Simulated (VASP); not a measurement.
Input of a VASP 6.6.1 run:

INCAR

```
ALGO = Normal ; EDIFF = 1E-6
ENCUT = 520 ; GGA = CA
ISIF = 2 ; ISMEAR = 0
LASPH = True ; LCHARG = False
LREAL = False ; LWAVE = False
NBANDS = 16 ; NELM = 100
PREC = Accurate ; SIGMA = 0.05
```

File KPOINTS:

```
k-points
0
Gamma
  9 9 6
```

File POSCAR:

```
BAs
1.0
    3.3909340058      0.0000000000      0.0000000000
   -1.6954670029      2.9366349916      0.0000000000
    0.0000000000      0.0000000000      5.6095460000
B As
2 2
Direct
    0.3333333333      0.6666666667      0.3211957362
    0.6666666667      0.3333333333      0.8746760000
    0.3333333333      0.6666666667      0.0003230000
    0.6666666667      0.3333333333      0.5003230000
```

Potentials or basis: VASP PAW LDA potentials, release 64 (B, As).

Run with:

```bash
$ cat potpaw_LDA.64/B/POTCAR potpaw_LDA.64/As/POTCAR > POTCAR
$ mpirun -np 1 vasp_std > vasp.out
```

Question: Predict the pressure.

Answer: -2.2 GPa.

Question: What does it give for the band gap on the k mesh?

Answer: None (metal or under the smearing width).

Question: Estimate the largest force.

Answer: 7.642 eV/Å.

Stress tensor (GPa, compression positive):
```
-8.14  0.00  0.00
 0.00 -8.14  0.00
 0.00  0.00  9.81
```

Caveat: forces of over 1 eV/Å show positions far from the minimum, so gaps and moduli don't describe the material at rest.

Cost: the LDA single point behind this (4 atoms in its input) took 25 s of wall time on one MPI rank of Intel Xeon 6975P-C (Granite Rapids). The host was shared with other jobs, which can slow a run.
